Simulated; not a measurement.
Input and command of a calculation (plane waves; scalar-relativistic PAW potentials unless the input names others):

```yaml
crystal:
  lattice:
    - [6.0800048151, 1.1700974722, 6.6453272006]
    - [-4.0533365434, 4.6803898888, 6.6453272006]
    - [-2.0266682717, -5.8504873611, 6.6453272005]
  atoms:
    - { symbol: In, position: [0.502288806, 0.5024167419, 0.499359506] }
    - { symbol: In, position: [0.7919888054, 0.6479226486, 0.0768561565] }
    - { symbol: In, position: [0.6477106656, 0.0796114592, 0.7891550358] }
    - { symbol: In, position: [0.9391344475, 0.2101792986, 0.3462226815] }
    - { symbol: In, position: [0.079048339, 0.7920123603, 0.6455024167] }
    - { symbol: In, position: [0.3491086885, 0.9394198629, 0.2077065159] }
    - { symbol: In, position: [0.2104366931, 0.3490995784, 0.9370209714] }
    - { symbol: Ga, position: [0.2911000271, 0.1352389868, 0.569885807] }
    - { symbol: Ga, position: [0.1339317554, 0.5726551894, 0.2891789097] }
    - { symbol: Ga, position: [0.4265118999, 0.7200267638, 0.8522322458] }
    - { symbol: Ga, position: [0.5721715748, 0.2911883617, 0.1320964754] }
    - { symbol: Ga, position: [0.8541297573, 0.4263687078, 0.7178173651] }
    - { symbol: Ga, position: [0.7200033073, 0.8540423639, 0.4240330325] }
    - { symbol: P, position: [0.1059602381, 0.1055019594, 0.1025461694], spin: 0.5 }
    - { symbol: P, position: [0.4046634718, 0.2636463125, 0.6898996953] }
    - { symbol: P, position: [0.2631082117, 0.692874519, 0.4021654762] }
    - { symbol: P, position: [0.5515403775, 0.8347491818, 0.9751978885] }
    - { symbol: P, position: [0.6926450311, 0.4047645605, 0.2602955862] }
    - { symbol: P, position: [0.977999739, 0.5510696622, 0.8321295426] }
    - { symbol: P, position: [0.8346811375, 0.9777678277, 0.5484240038] }
    - { symbol: P, position: [0.6312055113, 0.6313437386, 0.6289727856] }
    - { symbol: P, position: [0.9212359138, 0.7798374416, 0.2003840704], spin: 0.5 }
    - { symbol: P, position: [0.7793373078, 0.2031656288, 0.9185843923], spin: 0.5 }
    - { symbol: P, position: [0.0605101968, 0.3391353984, 0.4885359421] }
    - { symbol: P, position: [0.2037585434, 0.9211793921, 0.7764589883], spin: 0.5 }
    - { symbol: P, position: [0.4910744213, 0.0606725757, 0.336877049] }
    - { symbol: P, position: [0.3391850745, 0.4912509956, 0.0587017236] }
  host:
    lattice:
      - [2.0266682717, 1.1700974722, 6.6453272006]
      - [-2.0266682717, 1.1700974722, 6.6453272006]
      - [0.0, -2.3401949444, 6.6453272005]
    atoms:
      - { symbol: In, position: [0.5005253616, 0.5005253616, 0.5005253616] }
      - { symbol: Ga, position: [0.0002193312, 0.0002193312, 0.0002193312] }
      - { symbol: P, position: [0.1194909212, 0.1194909212, 0.1194909212] }
      - { symbol: P, position: [0.629763386, 0.629763386, 0.629763386] }
total_charge: -1
basis:
  ecutwfc: 420
  xc_grid: 2
kpoints:
  mp_grid: { grid: [2, 2, 2], shift: [0.5, 0.5, 0.5] }
hamiltonian:
  xc: pbe
  hubbard: { sites: [{ species: P, l: f, u_eff: 4.0 }] }
scf:
  occupations: { method: gaussian, width: 0.01 }
  max_iter: 60
output:
  forces: true
  eigenvalues: true
magnetization:
  spin_polarized: true
relax:
  adjacent_minimum: "off"
  f_tol: 0.025
  max_steps: 45
```

```bash
dft run input.yaml --threads 4 --pin off --max-ram 10240MiB --backend cpu --events-out ev --progress --plain --runs-dir out
```

Question: Will this input run?

Answer: The program refuses it, because of a U on a shell that isn't there (hamiltonian.hubbard: not typed → {"sites": [{"species": "P", "l": "f", "u_eff": 4.0}]}). Without that key it is accepted.

Abridged log:
```
Error: inconsistent input (hamiltonian.hubbard.sites[].l, hamiltonian.hubbard.sites[].shell): the file of P doesn't list 4f, and it can't be added: PBE doesn't bind the shell 4f of the free atom, whose level lies at +1.11 eV. Type an atom or ion with it (hamiltonian.pseudopotentials.projection_atoms), take another file or name another shell
```